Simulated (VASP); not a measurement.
# Ti2C (R-3m) in VASP: a series of runs

One crystal, Ti2C, is run at these levels: LDA; tasks: single point.

Everything below comes from runs of VASP 6.6.1. Logs are shortened: lines on timing, memory, paths and dates and some standing lists are left out, and cuts for length are marked.

## (1) The crystal as given

The structure is trigonal, space group R-3m (No. 166). Conventional cell: a = 3.081 Å, b = 3.081 Å, c = 14.441 Å, α = 90.00°, β = 90.00°, γ = 120.00°. Ti (site symmetry 3m) has 3 C at 2.11 Å as nearest neighbours. Around C (site symmetry -3m) lie 6 Ti at 2.11 Å.

The cell comes from a database or a generator and needn't be the stable form of this composition.

## (2) Single point, LDA

Input file INCAR:

```
PREC = Accurate ; ENCUT = 460
EDIFF = 1E-6 ; ISMEAR = -5
SIGMA = 0.05 ; LREAL = False
LASPH = True ; NELM = 100
ALGO = Normal ; ISIF = 2
LWAVE = False ; LCHARG = False
GGA = CA ; ADDGRID = False
```

Input file KPOINTS:

```
regular mesh
0
Gamma
  6 6 6
```

Input file POSCAR:

```
Ti2C
1.0
    1.5406981810      0.8895225095      4.8137698526
   -1.5406981810      0.8895225095      4.8137698526
    0.0000000000     -1.7790450191      4.8137698526
Ti C
2 1
Direct
    0.7450900000      0.7988020000      0.7202090000
    0.2271710000      0.2861310000      0.2134460000
    0.5076900000      0.5134780000      0.4918170000
```

Potentials or basis: VASP PAW LDA potentials, release 64 (Ti_sv, C).

The run is started by

```
> cat potpaw_LDA.64/Ti_sv/POTCAR potpaw_LDA.64/C/POTCAR > POTCAR
> mpirun -np 1 vasp_std > vasp.out
```

OUTCAR:

```text
PREC = Accurate
   ENCUT = 460
   EDIFF = 1E-6
   ISMEAR = -5
   LREAL = False
   LASPH = True
   NELM = 100
   ISIF = 2
   GGA = CA

 Found    112 irreducible k-points:

 Following reciprocal coordinates:
            Coordinates               Weight
  0.000000  0.000000  0.000000      1.000000
  0.166667  0.000000 -0.000000      2.000000
  0.000000  0.166667 -0.000000      2.000000
 -0.000000 -0.000000  0.166667      2.000000
  0.333333  0.000000 -0.000000      2.000000
  0.000000  0.333333 -0.000000      2.000000
   k-points           NKPTS =    112   k-points in BZ     NKDIM =    112   number of bands    NBANDS=     18
   number of dos      NEDOS =    301   number of ions     NIONS =      3
   total plane-waves  NPLWV =  46656
   dimension x,y,z NGX =    36 NGY =   36 NGZ =   36
   dimension x,y,z NGXF=    72 NGYF=   72 NGZF=   72
   ions per type =               2   1
   NGX,Y,Z   is equivalent  to a cutoff of  11.66, 11.66, 11.66 a.u.
   NGXF,Y,Z  is equivalent  to a cutoff of  23.32, 23.32, 23.32 a.u.
 SYSTEM =  unknown system
   PREC   = accura    normal or accurate (medium, high low for compatibility)
   ISTART =      0    job   : 0-new  1-cont  2-samecut
   ICHARG =      2    charge: 1-file 2-atom 10-const
   ISPIN  =      1    spin polarized calculation?
   LNONCOLLINEAR =      F non collinear calculations
   LSORBIT =      F    spin-orbit coupling
   LASPH  =      T    aspherical Exc in radial PAW
   ENCUT  =  460.0 eV  33.81 Ry    5.81 a.u.   8.97  8.97  8.97*2*pi/ulx,y,z
   NELM   =    100;   NELMIN=  2; NELMDL= -5     # of ELM steps
   EDIFF  = 0.1E-05   stopping-criterion for ELM
   LREAL  =      F    real-space projection
   EDIFFG = 0.1E-04   stopping-criterion for IOM
   NSW    =      0    number of steps for IOM
   IBRION =     -1    ionic relax: 0-MD 1-quasi-New 2-CG
   NFREE  =      0    steps in history (QN), initial steepest desc. (CG)
   ISIF   =      2    stress and relaxation
   ISYM   =      2    0-nonsym 1-usesym 2-fastsym
   POTIM  = 0.5000    time-step for ionic-motion
   TEBEG  =    0.0;   TEEND  =   0.0 temperature during run
   PSTRESS=    0.0 pullay stress
   NELECT =      28.0000    total number of electrons
   NUPDOWN=      -1.0000    fix difference up-down
   EMIN   =  10.00;   EMAX   =-10.00  energy-range for DOS
   EFERMI =   0.00;   METHOD = LEGACY
   ISMEAR =    -5;   SIGMA  =   0.05  broadening in eV -4-tet -1-fermi 0-gaus
   EFERMI_NEDOS =   21; number of points for ismear=-14 and -15
   IALGO  =     38    algorithm
   IMIX   =      4    mixing-type and parameters
     AMIX     =   0.40;   BMIX     =  1.00
     AMIX_MAG =   1.60;   BMIX_MAG =  1.00
  volume/ion in A,a.u.               =      13.19        89.04
  Fermi-wavevector in a.u.,A,eV,Ry     =   1.458670  2.756487 28.949376  2.127719
  Thomas-Fermi vector in A             =   2.575328
   LORBIT       =      0    0 simple, 1 ext, 2 COOP (PROOUT), +10 PAW based schemes
   GGA     = CA    functional components
   LHFCALC =     F    Hartree Fock is set to
   AEXX    =    0.0000 exact exchange contribution
   IVDW    =     0    specifies the selected vdW correction
   LEPSILON=     F    determine dielectric tensor
   LRPA    =     F    only Hartree local field effects (RPA)
 non-spin polarized calculation
 Fermi weights with tetrahedron method with Bloechl corrections
  energy-cutoff  :      460.00
  volume of cell :       39.58
 maximum number of plane-waves:       922
   NGX = 17   NGY = 17   NGZ = 17

 number of electron      28.0000000 magnetization

 Free energy of the ion-electron system (eV)
  ---------------------------------------------------
  ext. energy  EPLUGINS =         0.00000000
  ---------------------------------------------------
  free energy    TOTEN  =       -29.17172714 eV

  energy without entropy =      -29.17172714  energy(sigma->0) =      -29.17172714

 E-fermi :   8.1868     XC(G=0): -12.0747

 val. band max:        8.2290703325   @ k =  -0.3333  -0.1667  -0.3333
 cond. band min:       8.0703041403   @ k =   0.1667  -0.0000   0.5000
 fundamental gap:     -0.1587661922
 Fermi energy:         8.1867616591

 k-point     1 :       0.0000    0.0000    0.0000
  band No.  band energies     occupation
      1     -47.9036      2.00000
      2     -47.7454      2.00000
      3     -24.8863      2.00000
      4     -24.3400      2.00000
      5     -24.3221      2.00000
      6     -24.2757      2.00000
[... 10 lines left out ...]
     17      10.0213      0.00000
     18      10.0459      0.00000

 k-point     2 :       0.1667    0.0000   -0.0000
  band No.  band energies     occupation
      1     -47.8871      2.00000
      2     -47.7386      2.00000
      3     -24.8414      2.00000
      4     -24.4209      2.00000
      5     -24.3587      2.00000
      6     -24.3071      2.00000
[... 10 lines left out ...]
     17       9.3913      0.00000
     18      10.1473      0.00000

 k-point     3 :       0.0000    0.1667   -0.0000
  band No.  band energies     occupation
      1     -47.8870      2.00000
      2     -47.7388      2.00000
      3     -24.8412      2.00000
      4     -24.4339      2.00000
      5     -24.3451      2.00000
      6     -24.2998      2.00000
[... 10 lines left out ...]
     17       9.4741      0.00000
     18      10.1732      0.00000

 k-point     4 :      -0.0000   -0.0000    0.1667
  band No.  band energies     occupation
      1     -47.8870      2.00000
      2     -47.7387      2.00000
      3     -24.8415      2.00000
      4     -24.4243      2.00000
      5     -24.3551      2.00000
      6     -24.3107      2.00000
[... 10 lines left out ...]
     17       9.3964      0.00000
     18      10.1633      0.00000

 k-point     5 :       0.3333    0.0000   -0.0000
  band No.  band energies     occupation
      1     -47.8527      2.00000
      2     -47.7264      2.00000
      3     -24.7446      2.00000
      4     -24.5955      2.00000
      5     -24.4674      2.00000
      6     -24.4000      2.00000
[... 10 lines left out ...]
     17      10.0256      0.00000
     18      10.7086      0.00000

 k-point     6 :       0.0000    0.3333   -0.0000
  band No.  band energies     occupation
      1     -47.8523      2.00000
      2     -47.7271      2.00000
      3     -24.7435      2.00000
      4     -24.6069      2.00000
      5     -24.4525      2.00000
      6     -24.3901      2.00000
[... 10 lines left out ...]
     17      10.0698      0.00000
     18      10.7535      0.00000

 [... further k-points ...]

------------------------ aborting loop because EDIFF is reached ----------------------------------------

  FORCE on cell =-STRESS in cart. coord.  units (eV):
  Direction    XX          YY          ZZ          XY          YZ          ZX
  --------------------------------------------------------------------------------------
  -------------------------------------------------------------------------------------
  Total       -1.6062698     -1.5192183     -1.1674298      0.1747353      0.1351393      0.1348895
  in kB      -65.0156628    -61.4921516    -47.2530983      7.0726179      5.4699204      5.4598123
  external PRESSURE =     -57.9203043 kB  Pullay stress =       0.0000000 kB

 VOLUME and BASIS-vectors are now :
 -----------------------------------------------------------------------------
  energy-cutoff  :      460.00
  volume of cell :       39.58
      direct lattice vectors                 reciprocal lattice vectors
     1.540698181  0.889522510  4.813769853     0.324528195  0.187366441  0.069245798
    -1.540698181  0.889522510  4.813769853    -0.324528195  0.187366441  0.069245798
     0.000000000 -1.779045019  4.813769853     0.000000000 -0.374732882  0.069245798

 POSITION                                       TOTAL-FORCE (eV/Angst)
 -----------------------------------------------------------------------------------
     -0.08275      0.09204     10.89886         0.533976     -0.451754      0.224923
     -0.09084      0.07686      3.49840         0.752101     -0.342022      0.779353
     -0.00892      0.03339      7.28316        -1.286077      0.793776     -1.004276
 -----------------------------------------------------------------------------------
    total drift:                               -0.000028      0.000018      0.000026

  FREE ENERGIE OF THE ION-ELECTRON SYSTEM (eV)
  ---------------------------------------------------
  free  energy   TOTEN  =       -29.1717271376 eV

  energy  without entropy=      -29.1717271376  energy(sigma->0) =      -29.17172714
```

Run time: 99 s. Hardware: 1 thread of AMD EPYC 9R14 (Zen 4), shared host; peak memory 0.17 GiB.

The run converged, but some of its settings lie outside the range that counts as converged, so its numbers aren't taken as properties of the crystal.

What came out:

| Item | Value |
| --- | --- |
| Free energy | -29.1717 eV |
| Pressure | -5.8 GPa |
| Largest force | 1.815 eV/Å |
| Band gap on the k mesh | none (metal or under the smearing width) |

Caveat: the k mesh is coarse (spacing up to 0.40 Å⁻¹), so the values aren't converged; the cutoff is under 1.25 times the usual one of these potentials, so pressure, stress and relaxed cells hold a basis-set (Pulay) error; tetrahedron occupations give inexact forces and stress in metals.

## (3) Single point, LDA

Input file INCAR:

```
PREC = Accurate ; ENCUT = 520
EDIFF = 1E-6 ; ISMEAR = 0
SIGMA = 0.05 ; LREAL = False
LASPH = True ; NELM = 100
ALGO = Normal ; ISIF = 2
LWAVE = False ; LCHARG = False
GGA = CA ; ADDGRID = False
```

KPOINTS is that of step 2.

Input file POSCAR:

```
Ti2C
1.0
    1.5406981810      0.8895225095      4.8137698526
   -1.5406981810      0.8895225095      4.8137698526
    0.0000000000     -1.7790450191      4.8137698526
Ti C
2 1
Direct
    0.7545021700      0.7545021700      0.7545021700
    0.2454978300      0.2454978300      0.2454978300
    0.5000000000      0.5000000000      0.5000000000
```

Potentials or basis: VASP PAW LDA potentials, release 64 (Ti_sv, C).

The run is started by

```
> cat potpaw_LDA.64/Ti_sv/POTCAR potpaw_LDA.64/C/POTCAR > POTCAR
> mpirun -np 1 vasp_std > vasp.out
```

It took 36 s on 1 thread of AMD EPYC 9R14 (Zen 4), shared host; peak memory 0.16 GiB.

These settings aren't checked as converged: the numbers below hold their error.

Results:

```yaml
Free_energy: -29.2685 eV
Pressure: -8.8 GPa
Largest_force: 0.360 eV/Å
Band_gap_on_the_k_mesh: none (metal or under the smearing width)
```

Caveat: the k mesh is coarse (spacing up to 0.40 Å⁻¹), so the values aren't converged.

## (4) The reference run

An earlier run on the cell as given: functional PBE; potentials or basis VASP PAW PBE potentials, release 64 (Ti_sv, C); cutoff 520 eV; k mesh 10 × 10 × 10; occupations fermi-dirac, width 0.05 eV; no spin polarisation.

* Pressure: 0.7 GPa
* Largest force: 0.043 eV/Å
* Band gap on the k mesh: none (metal or under the smearing width)
